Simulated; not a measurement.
A run of the program is set up as follows.

File input.yaml:

```yaml
crystal:
  lattice:
    - [3.18, 0.0, 0.0]
    - [0.0, 3.18, 0.0]
    - [0.0, 0.0, 3.18]
  atoms:
    - { symbol: Pd, position: [0.0, 0.0, 0.0] }
    - { symbol: Ti, position: [0.5, 0.5, 0.5] }
hamiltonian:
  xc: pbe
  pseudopotentials: { kind: paw }
kpoints:
  mp_grid: { grid: [8, 8, 8] }
scf:
  occupations: { method: gaussian, width: 0.023 }
output:
  forces: true
  stress: true
  eigenvalues: true
```

Potentials or basis: built-in PAW.

Command:

```bash
$ dft run input.yaml --threads 2 --pin off --max-ram 5632MiB --backend cpu --events-out ev --progress --plain --runs-dir out
```

(1) Estimate the pressure.

(2) Estimate the band gap on the k mesh.

Answers

(1) -0.4 GPa.

(2) none (metal or under the smearing width).

A run of the PBE single point behind this (2 atoms in its input) took 0.29 s (wall time) on 2 threads of AMD EPYC 9R45 (Zen 5), with a peak memory of 0.37 GiB. The host was shared with other jobs. The program was a development build.
